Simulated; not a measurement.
CdGa₂Se₄ (started from an entry of an open crystallographic database) was relaxed with 4 functionals, cell and atoms free, the symmetry of the start kept (meshes: PBE 6×6×6, r2SCAN 6×6×6, PBEsol 6×6×6, LDA 6×6×6). No spin polarisation and no zero-point or thermal motion.

The PBEsol result:
```
Cd Ga Se
1.0
    -2.86477    2.86477    5.38607
     2.86477   -2.86477    5.38607
     2.86477    2.86477   -5.38607
Cd Ga Se
1 2 4
Cartesian
  0.0000 0.0000 0.0000
  0.0000 2.8648 2.6930
  0.0000 0.0000 5.3861
  1.5871 1.4643 1.5070
  -1.4005 1.2777 3.8790
  1.2777 1.4005 6.8931
  4.2652 1.5871 -1.5070
```

Space group I-4 (No. 82), tetragonal; conventional cell a = 5.730 Å, c = 10.772 Å, 25.26 Å³ an atom. Cd has 4 Se at 2.63 Å; Ga has 4 Se at 2.43 Å; Ga has 4 Se at 2.42 Å; Se has 2 Ga at 2.42–2.43 Å and 1 Cd at 2.63 Å.

**Question.** Order the functionals by the relaxed volume, smallest first.
A. PBEsol
B. LDA
C. r2SCAN
D. PBE

**Answer.** B (24.27 Å³/atom), A (25.26 Å³/atom), C (26.11 Å³/atom), D (27.00 Å³/atom).

**Question.** How does the cell change with r2SCAN?

**Answer.** a = 5.810 Å, c = 10.830 Å; the volume differs by +3.4 % from PBEsol's. Around Cd lie 4 Se at 2.66 Å; around Ga lie 4 Se at 2.42 Å (further sites aren't listed).

**Question.** What lattice does LDA give?

**Answer.** a = 5.641 Å, c = 10.677 Å; the volume differs by -3.9 % from PBEsol's. Cd is surrounded by 4 Se at 2.60 Å; Ga is surrounded by 4 Se at 2.41 Å; Ga is surrounded by 4 Se at 2.40 Å (further sites aren't listed).

**Question.** Held at the r2SCAN cell, what mean stress do LDA and PBE find, and does its sign point to their own minimum?

**Answer.** Yes. LDA -2.59 GPa, and its relaxed volume is -7.1 % from r2SCAN's; PBE +2.03 GPa, and its relaxed volume is +3.4 % from r2SCAN's. Compression counts positive, so a positive stress asks for a larger cell.

Wall-clock times with 7 atoms in the input: LDA single point, 8.5 s; PBE band structure, 13 s; PBEsol relaxation, 33 s; LDA relaxation, 33 s; PBE relaxation, 35 s; r2SCAN relaxation, 59 s. They ran on 4 threads of Intel Xeon Platinum 8375C (Ice Lake). Launch command: `dft run input.yaml --threads 4 --pin off --max-ram 7372MiB --backend cpu --events-out ev --progress --plain --runs-dir out`. This isn't a like-for-like benchmark. The hosts were shared, so the times are rough. The program was a development build.
